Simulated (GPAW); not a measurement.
ScF3:

```xyz
4
Lattice="4.0125 0.0000 0.0000 0.0000 4.0125 0.0000 0.0000 0.0000 4.0125" Properties=species:S:1:pos:R:3 pbc="T T T"
Sc    0.0000    0.0000    0.0000
F     0.0000    0.0000    2.0062
F     0.0000    2.0062    0.0000
F     2.0062    0.0000    0.0000
```

```yaml
Program: GPAW 26.7.0
Task: relaxation of cell and atoms
Functional: revPBE
Dispersion: D3(BJ)
Potentials_or_basis: the program's PAW data sets (release 1.2.1) made for this functional
Cutoff: 800 eV
Basis: pw
k_mesh: 7 × 7 × 7
Occupations: fermi-dirac, width 0.05 eV
Spin: no spin polarisation
```

At the start: pressure 2.8 GPa; volume 16.15 Å³/atom.

Task: Where does the relaxation end?

Result: Over 3 steps the energy falls by 7.8 meV/atom and the volume is 16.59 Å³/atom (+2.7 %); space group Pm-3m (No. 221, to 0.05 Å).

Step by step:
```
step  energy change (eV)  largest force (eV/Å)  pressure (GPa)  volume (Å³)
   1              0.0000                0.0000            2.76        64.60
   2             -0.0049                0.0000            2.44        64.79
   3             -0.0312                0.0000            0.08        66.37
```

Final structure:
```yaml
crystal:
  lattice:
    - [4.04871, 0.00000, 0.00000]
    - [0.00000, 4.04871, 0.00000]
    - [0.00000, 0.00000, 4.04871]
  atoms:
    - { symbol: Sc, position: [0.00000, 0.00000, 0.00000] }
    - { symbol: F, position: [0.00000, 0.00000, 0.50000] }
    - { symbol: F, position: [0.00000, 0.50000, 0.00000] }
    - { symbol: F, position: [0.50000, 0.00000, 0.00000] }
```

Caveat: the real-space grid changes only in steps as the cell moves.

The revPBE+D3(BJ) cell relaxation behind this (4 atoms in its input) took 82 s on one thread of Arm Neoverse V2. The host was shared with other jobs.
